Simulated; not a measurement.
Runs of the program on MnO2. Symmetry: P6_3/mmc, No. 194, hexagonal system. Conventional cell: a = 2.855 Å, b = 2.855 Å, c = 10.222 Å, α = 90.00°, β = 90.00°, γ = 120.00°. Around Mn (site symmetry -3m) lie 6 O at 1.90 Å. O (site symmetry 3m) has 3 Mn at 1.90 Å as nearest neighbours. Measurements of this composition are mostly on another form, of space group No. 136.

| level | U | hubbard projectors | double counting | gap on the mesh (eV) | pressure (GPa) | moment (μB) | relaxed volume (Å³/atom) |
| --- | --- | --- | --- | --- | --- | --- | --- |
| PBEsol+U | Mn d U = 5 eV | ortho-atomic (the default) | fll (the default) | 1.73 | 0.0 | 6.00 | (c) |
| PBEsol | - | - | - | 0.82 | 0.0 | 6.00 | (a) |
| PBEsol+U | Mn d U = 6 eV | ortho-atomic (the default) | fll (the default) | 1.41 | 0.0 | 6.00 | 13.70 |
| PBEsol+U | Mn d U = 2 eV | ortho-atomic (the default) | fll (the default) | 2.00 | 0.0 | 6.00 | 13.18 |
| PBEsol+U | Mn d U = 1 eV | ortho-atomic (the default) | fll (the default) | 1.41 | 0.0 | 6.00 | 13.05 |
| PBEsol+U | Mn d U = 4 eV | ortho-atomic (the default) | fll (the default) | 2.00 | 0.0 | 6.00 | 13.37 |
| PBEsol+U | Mn d U = 8 eV | ortho-atomic (the default) | fll (the default) | (d) | 0.0 | 6.00 | (b) |
| PBEsol+U | Mn d U = 3 eV | ortho-atomic (the default) | fll (the default) | 2.14 | 0.0 | 6.00 | 13.22 |

Alike in all rows: task relaxation of cell and atoms; potentials or basis built-in PAW; spin collinear, ferromagnetic start; cell relaxed; k mesh 11 × 11 × 3; cutoff (eV) 420; smearing fermi-dirac 0.05 eV.

Q: Fill in the values left out.

A: (a) 12.97; (b) 14.09; (c) 13.51; (d) 0.65.

Caveats: odd divisions of the mesh miss points on the zone boundary, where band edges often lie, so the gap on the mesh can be too wide; the plane-wave basis is chosen anew once the cell has moved, so the energies of steps on either side of that aren't comparable; only a ferromagnetic start was run, and an antiferromagnetic order may lie lower in energy; the PAW data sets come from PBE, with cores solved anew for the run's functional, which leaves a small shift of forces and pressure; the magnetic or orbital state may not be the lowest (some runs); the volume moved by over 15 % (some runs).

A k mesh can miss the band edges.

Wall time of the runs with 6 atoms in the input: PBEsol+U cell relaxation (7 runs), 71 to 86 s each; PBEsol cell relaxation, 81 s. They ran on 2 threads of Intel Xeon 6975P-C (Granite Rapids). Launch command: `dft run input.yaml --threads 2 --pin off --max-ram 5632MiB --backend cpu --events-out ev --progress --plain --runs-dir out`. Each time covers all that its run computed. The hosts were shared, and the program was a development build.
